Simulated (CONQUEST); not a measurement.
**AlSn under changes of volume**

One of the cells (25.236 Å³/atom); the others are scaled copies at fixed shape and fractional positions:

```xyz
4
Lattice="3.3068 0.0000 0.0000 0.0000 4.1981 0.0000 0.0000 0.0000 7.2713" Properties=species:S:1:pos:R:3 pbc="T T T"
Sn    1.6534    0.0000    2.4238
Sn    1.6534    2.0991    6.0594
Al    0.0000    0.0000    0.0000
Al    0.0000    2.0991    3.6357
```

The cell comes from a database or a generator and needn't be the stable form of this composition.

```yaml
Program: CONQUEST 1.3
Functional: PBEsol
Potentials_or_basis: PseudoDojo NC PBEsol, DZP, grid of 32 × 40 × 72 points
k_mesh: 8 × 6 × 4
Occupations: fermi-dirac, width 0.05 eV
Spin: no spin polarisation
```

```csv
volume (Å³/atom),energy over the lowest point (meV/atom),pressure (GPa),largest force (eV/Å)
23.722,5.69,2.1,0.059
24.227,1.05,0.9,0.058
24.731,0.00,-0.2,0.056
25.236,2.38,-1.2,0.053
25.741,7.75,-2.1,0.049
26.245,?,?,?
26.750,25.46,-3.5,0.037
```

**Question.** What does the run at 26.245 Å³/atom give?

**Answer.** Energy over the lowest point 15.53 meV/atom; pressure -2.8 GPa; largest force 0.042 eV/Å.

Worked out: A Birch-Murnaghan fit of order 3 (a polynomial in V^(-2/3)) to the other rows has its minimum at 24.61 Å³/atom with B0 = V·E''(V) = 53 GPa and B' = 5.6 at fixed shape and positions, which overstates the stiffness. It gives 15.48 meV/atom at 26.245 Å³/atom, against the run's 15.53, and -dE/dV = -2.8 GPa, against -2.8.

Energies are extrapolated to zero smearing.

Caveats: the basis of atomic orbitals isn't converged, which shifts pressures, moduli and gaps.

Time and hardware: 7 timed runs behind this (PBEsol equation of state) needed 37 to 44 s of wall time each (median 41 s), on one thread of Intel Xeon 6975P-C (Granite Rapids). Launch command: `OMP_NUM_THREADS=1 Conquest`. The hosts were shared with other jobs, which can slow a run.
